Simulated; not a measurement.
EuMg (Pm-3m); free moments from the typed start.

```
CELL_PARAMETERS angstrom
4.04133 0.00000 0.00000
0.00000 4.04133 0.00000
0.00000 0.00000 4.04133
ATOMIC_POSITIONS crystal
Eu 0.50000 0.50000 0.50000
Mg 0.00000 0.00000 0.00000
```

Geometry: a structure from the Materials Project; nothing is relaxed.

Settings: PBE, 8×8×8 k mesh, Fermi–Dirac smearing of 0.05 eV. PAW means the program on its default frozen-core files. Site moments are integrated in spheres about the atoms. Start moments (μB): Eu1 7.

The self-consistent cycle went as follows.

```csv
iteration,Harris–Foulkes energy less the last (meV),density residual (eV),M (μB),∫|m| (μB)
1,906.066,4.9e-01,7.1671,7.1671
2,619.070,2.0e-01,7.1562,7.1562
3,255.666,1.0e-01,7.2033,7.2033
4,27.137,3.2e-02,7.2665,7.2665
5,1.354,1.3e-03,7.2583,7.2583
6,0.773,2.7e-04,7.2467,7.2467
7,0.743,7.8e-06,7.2405,7.2405
8,0.000,5.2e-07,7.2400,7.2400
9,0.000,1.1e-07,7.2400,7.2400
10,0.000,2.5e-09,7.2399,7.2399
11,0.000,8.1e-09,7.2399,7.2399
12,0.000,1.0e-11,7.2399,7.2399
```

Site moments (μB): Eu1 6.90, Mg2 0.05. Cell moment 7.24 μB.

Without U a semilocal functional puts the f levels too near the Fermi level, which can change moments and the order of magnetic states; site and cell moments are spin moments. Spin–orbit coupling is left out although heavy atoms are present. With open f shells a run can end in a state that isn't the lowest. The magnetic state is the one that this cell and start allow. It needn't be the compound's measured order, which may need a larger cell or be absent.

A run of the calculation behind this (2 atoms in its input) took 4.7 s of wall time on 2 threads of Arm Neoverse V2, with a peak memory of 0.41 GiB. Command: `dft run input.yaml --threads 2 --pin off --max-ram 5120MiB --backend cpu --events-out ev --progress --plain --runs-dir out`. The host was shared, so the time is rough. The program was a development build.
